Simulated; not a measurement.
**Two runs on TePt**

The cell comes from COD entry 1535251, which wasn't checked; take it as a given geometry. It differs from other determinations. The listed cell was then made from it by scaling, straining or moving an atom.

First run: DFT, PBE, PAW with the program's default frozen-core files, scalar-relativistic.

Command: `dft run input.yaml --threads 1 --pin off --max-ram 3072MiB --backend cpu --events-out ev --progress --plain --runs-dir out` The run took about 99 s on 1 thread of a shared machine.

```yaml
crystal:
  lattice:
    - [2.0076423551, 1.1591128542, 6.7486887082]
    - [-2.0076423551, 1.1591128542, 6.7486887082]
    - [0.0, -2.3182257083, 6.7486887082]
  atoms:
    - { symbol: Te, position: [0.598, 0.598, 0.598] }
    - { symbol: Te, position: [0.402, 0.402, 0.402] }
    - { symbol: Pt, position: [0.8703333333, 0.8703333333, 0.8703333333] }
    - { symbol: Pt, position: [0.1296666667, 0.1296666667, 0.1296666667] }
kpoints:
  mp_grid: { grid: [10, 10, 10] }
scf:
  occupations: { method: fermi_dirac, width: 0.05 }
hamiltonian:
  xc: pbe
  pseudopotentials: { kind: paw }
output:
  forces: true
  stress: true
  efg: { contact_densities: true }
  write_density: true
  write_potential: true
  elf: true
  volumetric_format: npy
relax:
  f_tol: 0.005
  max_steps: 80
  cell: {}
```

Result: converged; relaxed volume 23.966 Å³/atom; 39 SCF iterations in all.

Spin–orbit coupling is left out, though it moves levels of the heavy atoms by tenths of an eV or more.

A second input differs as follows:

```diff
@@ -1,7 +1,7 @@
 crystal:
   lattice:
-    - [2.0076423551, 1.1591128542, 6.7486887082]
-    - [-2.0076423551, 1.1591128542, 6.7486887082]
-    - [0.0, -2.3182257083, 6.7486887082]
+    - [3.79389416, 2.19040581, 12.75317319]
+    - [-3.79389416, 2.19040581, 12.75317319]
+    - [0.0, -4.38081163, 12.75317319]
   atoms:
     - { symbol: Te, position: [0.598, 0.598, 0.598] }
@@ -13,4 +13,5 @@
 scf:
   occupations: { method: fermi_dirac, width: 0.05 }
+  max_iter: 80
 hamiltonian:
   xc: pbe
@@ -20,8 +21,4 @@
   stress: true
   efg: { contact_densities: true }
-  write_density: true
-  write_potential: true
-  elf: true
-  volumetric_format: npy
 relax:
   f_tol: 0.005
```

What is wrong with it, and what does the program do?

The fault is a lattice typed in bohr. The run cut off at the time limit (37 SCF iterations in all). The log ends:
```
iter 1 solved again at ethr=6.86e-4 eV; its pass at ethr=3.10e-3 eV (dr2=4.66e-1 eV) is discarded
SCF iter   1: F=—  HF=-38990.914409 eV  |F-HF|=—  |Δ(HF+E_count)|=         —  Δρ=7.01e-3  dr2=4.67e-1  ethr=6.86e-4  ⟨swp⟩=1.0  Hψ=25932  notcnv=0
preconditioner: auto → LDOS  [metal: Δε(μ)=0.000 eV  Ē_g=3.645 eV  σ=0.050 eV  W_gap=0.00  n_scr=60 (ndim 8)  ℏωp=9.1 eV  f_vac=0.539  D(μ)=38.05/eV (n_scr^D=416)  β→1.0]
SCF iter   2: F=—  HF=-38990.936826 eV  |F-HF|=—  |Δ(HF+E_count)|=   2.24e-2  Δρ=1.10e-2  dr2=1.02e0  ethr=6.86e-4  ⟨swp⟩=2.0  Hψ=5268  notcnv=0
SCF iter   3: F=—  HF=-38990.902204 eV  |F-HF|=—  |Δ(HF+E_count)|=   3.46e-2  Δρ=4.78e-3  dr2=1.73e-1  ethr=6.86e-4  ⟨swp⟩=2.0  Hψ=5104  notcnv=0
SCF iter   4: F=—  HF=-38990.894170 eV  |F-HF|=—  |Δ(HF+E_count)|=   8.03e-3  Δρ=1.06e-3  dr2=1.20e-2  ethr=2.55e-4  ⟨swp⟩=2.0  Hψ=5104  notcnv=0
```
